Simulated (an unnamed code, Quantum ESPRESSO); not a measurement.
This is a calculation of TiAu for the unnamed code. Atoms were shifted at random by some hundredths of an Å from the given cell, which wasn't relaxed again for these runs. The cell comes from a database or a generator and needn't be the stable form of this composition.

The input input.yaml:

```yaml
crystal:
  lattice:
    - [2.9864759274, 0.0, 0.0]
    - [-1.4932379637, 2.5863640209, 0.0]
    - [0.0, 0.0, 4.554018]
  atoms:
    - { symbol: Au, position: [0.320638, 0.657225, 0.503852] }
    - { symbol: Ti, position: [0.014523, 0.013419, -0.006051] }
kpoints:
  mp_grid: { grid: [10, 10, 6] }
scf:
  occupations: { method: fermi_dirac, width: 0.05 }
hamiltonian:
  xc: pbesol
  pseudopotentials: { kind: all_electron, lapw: { basis_error: 0.001 } }
output:
  forces: true
  stress: true
  eigenvalues: true
  populations: true
```

Potentials or basis: all-electron LAPW, scalar-relativistic.

Run with:

```sh
$ dft run input.yaml --threads 1 --pin off --max-ram 3072MiB --backend cpu --events-out ev --progress --plain --runs-dir out
```

What does the same run look like in Quantum ESPRESSO 7.5? Potentials or basis there: GBRV 1.5 PBEsol, cutoff 612 eV.

As run (cutoffs and basis follow the program's own potentials, and thresholds, step limits or extra output files can differ):

The input pw.in:

```
&CONTROL
  calculation = 'scf'
  prefix = 'pwscf'
  outdir = './tmp'
  pseudo_dir = './pseudo'
  tprnfor = .true.
  tstress = .true.
  disk_io = 'nowf'
/
&SYSTEM
  ibrav = 0
  nat = 2
  ntyp = 2
  ecutwfc = 45
  ecutrho = 360
  nbnd = 18
  occupations = 'smearing'
  smearing = 'fd'
  degauss = 0.00367493
/
&ELECTRONS
  conv_thr = 4d-10
  electron_maxstep = 120
  mixing_beta = 0.5
/
ATOMIC_SPECIES
Au   196.9666 au_pbesol_v1.uspp.F.UPF
Ti    47.8670 ti_pbesol_v1.4.uspp.F.UPF
CELL_PARAMETERS angstrom
   2.9864759274    0.0000000000    0.0000000000
  -1.4932379637    2.5863640209    0.0000000000
   0.0000000000    0.0000000000    4.5540180000
ATOMIC_POSITIONS crystal
Au     0.3206380000    0.6572250000    0.5038520000
Ti     0.0145230000    0.0134190000   -0.0060510000
K_POINTS automatic
10 10 6 0 0 0
```

Potentials or basis: GBRV 1.5 PBEsol.

Launch:

```sh
$ OMP_NUM_THREADS=1 mpirun -n 2 pw.x -nk 2 -in pw.in > pw.out
```

Both were run:

|  | unnamed code | Quantum ESPRESSO |
| --- | --- | --- |
| Pressure | -7.1 GPa | -7.3 GPa |
| Largest force | 0.277 eV/Å | 0.277 eV/Å |

Where the unnamed code's input types no cutoff or centring, it takes its own default and a Γ-centred mesh.

Pressure is positive in compression.

Wall times with 2 atoms in the input: PBEsol single point in the unnamed code, 2.2 min on one thread, on Arm Neoverse V2. The hosts were shared, and the unnamed code was a development build.
